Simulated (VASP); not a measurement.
WO3: relaxation of cell and atoms with PBEsol+rVV10

The system is WO3.

```
W O
1.0
     5.30310    0.00000    0.00000
     0.00000    5.30310    0.00000
     0.00000    0.00000    3.93480
W O
2 6
Cartesian
  0.0000 2.6515 0.2613
  2.6515 0.0000 3.6735
  0.0000 2.6515 1.9910
  2.6515 0.0000 1.9438
  1.3258 1.3258 0.0000
  3.9773 1.3258 0.0000
  3.9773 3.9773 0.0000
  1.3258 3.9773 0.0000
```

```
Program                : VASP 6.6.1
Task                   : relaxation of cell and atoms
Functional             : PBEsol
Dispersion             : rVV10
Potentials or basis    : VASP PAW PBE potentials, release 64 (W_sv, O)
Cutoff                 : 600 eV
k mesh                 : 5 × 5 × 7
Occupations            : fermi-dirac, width 0.05 eV
Spin                   : no spin polarisation
Further INCAR settings : ALGO = Normal; EDIFF = 1e-06; IBRION = 2; EDIFFG = -0.01; NSW = 40; ISIF = 3
```

```
Relaxed volume                         : 13.89 Å³/atom
Relaxed cell                           : a = 5.332 Å, b = 5.332 Å, c = 3.908 Å, α = 90.00°, β = 90.00°, γ = 90.00°
Space group after relaxing (to 0.05 Å) : P4/nmm (No. 129)
Energy gained by relaxing              : 7.7 meV/atom
Ionic steps                            : 14
Pressure after relaxing                : 0.0 GPa
Largest force after relaxing           : 0.009 eV/Å
Band gap on the k mesh                 : 0.54 eV, indirect (least direct gap 0.54 eV)
```

Forces on the atoms (eV/Å):
```
W    0.000  0.000 -0.009
W    0.000  0.000  0.009
O    0.000  0.000  0.009
O    0.000  0.000 -0.009
O    0.000  0.000  0.000
O    0.000  0.000  0.000
O    0.000  0.000  0.000
O    0.000  0.000  0.000
```

Stress tensor (GPa, compression positive):
```
 0.04  0.00  0.00
 0.00  0.04  0.00
 0.00  0.00 -0.06
```

The path:
```tsv
step	energy change (eV)	largest force (eV/Å)	pressure (GPa)	volume (Å³)
1	0.0000	1.4347	3.97	110.66
2	0.5125	2.5392	-11.12	116.23
3	-0.0482	0.0982	-0.06	111.76
4	-0.0485	0.1118	0.19	111.68
5	-0.0485	0.1340	0.27	111.66
6	-0.0542	0.2160	-1.34	112.14
7	-0.0549	0.1638	-0.96	112.02
8	-0.0609	0.0883	-0.18	111.25
9	-0.0612	0.0708	0.02	111.06
10	-0.0611	0.1049	-0.12	111.10
11	-0.0613	0.0444	-0.03	111.08
12	-0.0615	0.0207	0.05	111.06
13	-0.0616	0.0138	0.16	111.04
14	-0.0617	0.0093	0.00	111.12
```

Final structure:
```
W O
1.0
     5.33244    0.00000    0.00000
     0.00000    5.33244    0.00000
     0.00000    0.00000    3.90798
W O
2 6
Direct
  0.00000 0.50000 0.05929
  0.50000 0.00000 0.94071
  0.00000 0.50000 0.51282
  0.50000 0.00000 0.48718
  0.25000 0.25000 0.00000
  0.75000 0.25000 0.00000
  0.75000 0.75000 0.00000
  0.25000 0.75000 0.00000
```

Levels at points of the mesh, in eV from the valence-band top:
```
           k point  band 29  band 30  band 31  band 32  band 33  band 34  band 35  band 36
(0.00, 0.00, 0.00)    -1.24    -1.17    -1.17    -0.01     0.54     1.25     1.25     4.72
```

Run time: 12 min on 1 thread of Intel(R) Xeon(R) 6975P-C (Granite Rapids), with other jobs on the host, peak memory 0.5 GiB.

Caveat: the PAW data sets were made with another functional, which shifts forces and pressure a little; spin-orbit coupling is left out, which moves the levels of the heavy elements; an odd mesh through Γ misses points on the zone boundary, where band edges often lie. Zero-point motion and thermal expansion aren't in these numbers.
